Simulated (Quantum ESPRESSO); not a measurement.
A run of Quantum ESPRESSO 7.5:

File pw.in:

```
&CONTROL
  calculation = 'scf'
  prefix = 'pwscf'
  outdir = './tmp'
  pseudo_dir = './pseudo'
  tprnfor = .true.
  tstress = .true.
  disk_io = 'nowf'
/
&SYSTEM
  ibrav = 0
  nat = 2
  ntyp = 2
  ecutwfc = 60
  ecutrho = 440
  nbnd = 22
  occupations = 'smearing'
  smearing = 'fd'
  degauss = 0.00367493
/
&ELECTRONS
  conv_thr = 4d-10
  electron_maxstep = 120
  mixing_beta = 0.5
/
ATOMIC_SPECIES
Ru   101.0700 Ru_ONCV_PBE-1.0.oncvpsp.upf
Nb    92.9064 Nb.pbe-spn-kjpaw_psl.0.3.0.UPF
CELL_PARAMETERS angstrom
   3.1840000000    0.0000000000    0.0000000000
   0.0000000000    3.1840000000    0.0000000000
   0.0000000000    0.0000000000    3.1840000000
ATOMIC_POSITIONS crystal
Ru     0.5000000000    0.5000000000    0.5000000000
Nb     0.0000000000    0.0000000000    0.0000000000
K_POINTS automatic
8 8 8 0 0 0
```

Potentials or basis: SSSP 1.3 efficiency PBE.

Run with:

```console
$ OMP_NUM_THREADS=1 pw.x -in pw.in > pw.out
```

Hardware: 1 thread of Arm Neoverse V1, on a shared host.

Q: Estimate the wall time of this run.

A: Wall time 38 s on 1 thread of Arm Neoverse V1 (shared host), peak memory 0.17 GiB. Counts: scf iterations 17, bands 22, k points 35, g dense 33881.
